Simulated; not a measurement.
# AlClO: symmetry broken, then relaxed

Computed with DFT PBE+D3(BJ), scalar-relativistic, plane waves, PAW. The runs took a 420 eV cutoff, a Γ-centred 8×6×4 mesh and Gaussian smearing (0.05 eV). No spin polarisation. Energies are free energies at this smearing, counted from the undisturbed cell; pressure is positive in compression.

The undisturbed cell (relaxed at this level; it needn't be the usual structure):

```xyz
6
Lattice="3.1517 0.0000 0.0000 0.0000 3.6359 0.0000 0.0000 0.0000 7.8547" Properties=species:S:1:pos:R:3 pbc="T T T"
Al    0.0000    1.8179    0.8301
Al    1.5758    0.0000    7.0246
Cl    1.5758    1.8179    2.5082
Cl    0.0000    0.0000    5.3465
O     1.5758    1.8179    7.4622
O     0.0000    0.0000    0.3925
```

The atoms are displaced (Å, in the unstrained cell):

```csv
atom,ux,uy,uz
Al1,-0.029,-0.001,-0.069
Al2,0.145,0.004,0.346
Cl3,-0.029,-0.001,-0.069
Cl4,-0.029,-0.001,-0.069
O5,-0.029,-0.001,-0.069
O6,-0.029,-0.001,-0.069
```

The atoms are then relaxed in that fixed cell.

Does the relaxation return to the undisturbed structure?

Yes (up to a choice of domain or origin): same space group and volume, and an energy 0.0 meV/atom from it. The disturbance itself cost 323.5 meV/atom. The final space group reads Pmmn (tolerance 0.05 Å) and the volume changes by 0.00 %.

Final structure:

```
CELL_PARAMETERS angstrom
3.15165 0.00000 0.00000
0.00000 3.63587 0.00000
0.00000 0.00000 7.85469
ATOMIC_POSITIONS crystal
Al 0.99999 0.50000 0.10567
Al 0.50001 0.00000 0.89434
Cl 0.49997 0.49999 0.31933
Cl 0.00003 0.00001 0.68067
O 0.50000 0.50000 0.95004
O 0.99999 0.00000 0.04996
```

The relaxation, step by step (energy from the first step):

```csv
step,ΔE (meV/atom),largest force component (eV/Å),pressure (GPa)
1,0.0,8.212,n/a
2,-209.7,4.519,n/a
3,-313.0,0.578,n/a
4,-321.3,0.373,n/a
5,-323.5,0.014,n/a
6,-323.5,0.013,n/a
7,-323.5,0.001,n/a
```

Cost: 3 runs of about 3 core-minutes in all, on Arm Neoverse V1 (shared hosts).